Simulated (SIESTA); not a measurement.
ErSi2:

```
CELL_PARAMETERS angstrom
4.07007 0.00000 0.00000
-2.03504 3.52478 0.00000
0.00000 0.00000 3.86153
ATOMIC_POSITIONS crystal
Er 0.00000 0.00000 0.00000
Si 0.33333 0.66667 0.50000
Si 0.66667 0.33333 0.50000
```

The cell comes from a database or a generator and needn't be the stable form of this composition.

Base run:

* Program: SIESTA 5.4.2
* Functional: PBEsol
* Potentials or basis: PseudoDojo 0.4 standard with PseudoDojo 3+ lanthanides (4f in the core) (PBE and PBEsol files)
* Basis: TZDP (energy shift 0.003 Ry; two zetas on semicore shells)
* Grid cutoff: 800 Ry
* Energy shift: 0.003 Ry
* k mesh: 8 × 8 × 7
* Occupations: fermi-dirac, width 0.05 eV
* Spin: collinear spin, ferromagnetic start
* Starting moments: [3.0, 0.0, 0.0] μB

Its results: band gap on the k mesh none (metal or under the smearing width); pressure -1.9 GPa; net moment 0.00 μB per cell.

**Question.** The run is repeated on the same cell with these changes: basis from TZDP (energy shift 0.003 Ry; two zetas on semicore shells) to SZP (energy shift 0.003 Ry). What comes out?

**Answer.** Band gap on the k mesh none (metal or under the smearing width); pressure -0.6 GPa; net moment 0.00 μB per cell.

Caveats: the magnetic or orbital state may not be the lowest; the potentials were made for another functional, which shifts forces and pressure; short orbitals over semicore shells can move pressures by several GPa; spin-orbit coupling is left out, which moves the levels of the heavy elements; the 4f electrons are frozen in the core as for a trivalent ion, so they carry no moment and show no levels; the basis of atomic orbitals isn't converged, which shifts pressures, moduli and gaps.

Time and hardware: of two timed runs behind this (PBEsol band structure; inputs of 3 atoms), the shorter took 2.2 min of wall time and the longer 8 min, on one thread of Intel Xeon 6975P-C (Granite Rapids). Launch command: `siesta < ErSi2.fdf > ErSi2.out 2>&1`. The hosts were shared with other jobs.
